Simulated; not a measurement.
KScO₂: pressure against volume

KScO₂, R-3m, a = 3.242 Å, c = 18.447 Å. The structure is a Materials Project entry; whether it is the stable form wasn't checked. The program: PBE, PAW, 420 eV, Γ-centred 9×9×9 mesh on 4 atoms, Gaussian smearing 0.02 eV; no spin polarisation. Shape and atoms are relaxed at each volume; pressure is positive in compression.

| V (Å³/atom) | P (GPa) |
| --- | --- |
| 12.311 | ? |
| 12.731 | 11.33 |
| 13.150 | 6.91 |
| 13.570 | 3.17 |
| 13.990 | 0.01 |
| 14.409 | -2.68 |
| 14.829 | -4.94 |
| 15.389 | -7.44 |

Q: Take V0 = 13.990 Å³/atom, count pressures from its P0 = 0.01 GPa, fit the third-order Birch–Murnaghan form to the other rows, and predict the missing pressure.

A: With the Eulerian strain f = ½[(V0/V)^(2/3) − 1] and y = (P − P0)/[3f(1 + 2f)^(5/2)], the form is the line y = B0 + 1.5 B0 (B0′ − 4) f. Rows (f, y): 0.03244, 99.4; 0.02107, 98.5; 0.01026, 97.6; -0.00974, 96.7; -0.01904, 95.5; -0.03078, 94.6. Means f = 0.0007017, y = 97.050; Σ(Δf)² = 0.003003, ΣΔfΔy = 0.2208; the slope is their ratio. y = 97.00 + 73.50 f GPa, so B0 = 97.0 GPa and B0′ = 4 + 2 × (73.50)/(3 × 97.00) = 4.51. At V = 12.311, f = 0.04449, y = 100.27 and P = 16.57 GPa. The run gave 16.57 GPa, the same to the digits shown.

Cost: 8 runs of about 3.8 core-minutes in all, on Arm Neoverse V1 (shared hosts).